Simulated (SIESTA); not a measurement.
Au:

```xyz
1
Lattice="0.0000 2.0350 2.0350 2.0350 0.0000 2.0350 2.0350 2.0350 0.0000" Properties=species:S:1:pos:R:3 pbc="T T T"
Au    0.0000    0.0000    0.0000
```

Base run:

| Quantity | Value |
| --- | --- |
| Program | SIESTA 5.4.2 |
| Functional | PBE |
| Potentials or basis | PseudoDojo 0.4 standard (PBE files) |
| Basis | SZ (energy shift 0.003 Ry) |
| Grid cutoff | 800 Ry |
| Energy shift | 0.003 Ry |
| k mesh | 11 × 11 × 11 |
| Occupations | fermi-dirac, width 0.05 eV |
| Spin | no spin polarisation |

Its results: band gap on the k mesh none (metal or under the smearing width); pressure 39.5 GPa.

Problem. The run is repeated on the same cell with these changes: basis from SZ (energy shift 0.003 Ry) to DZ (energy shift 0.003 Ry; two zetas on semicore shells). What comes out?

Solution. Band gap on the k mesh none (metal or under the smearing width); pressure 7.2 GPa.

Caveats: the basis has no polarisation orbitals; short orbitals over semicore shells can move pressures by several GPa; spin-orbit coupling is left out, which moves the levels of the heavy elements; the basis of atomic orbitals isn't converged, which shifts pressures, moduli and gaps; the pressure on the cell as given is tens of GPa (some runs).

Time and hardware: of two timed runs behind this (PBE band structure), the shorter needed 4.8 s of wall time and the longer 10 s, on one thread of Intel Xeon 6975P-C (Granite Rapids). Launch command of the longer: `siesta < Au.fdf > Au.out 2>&1`. The hosts were shared with other jobs.
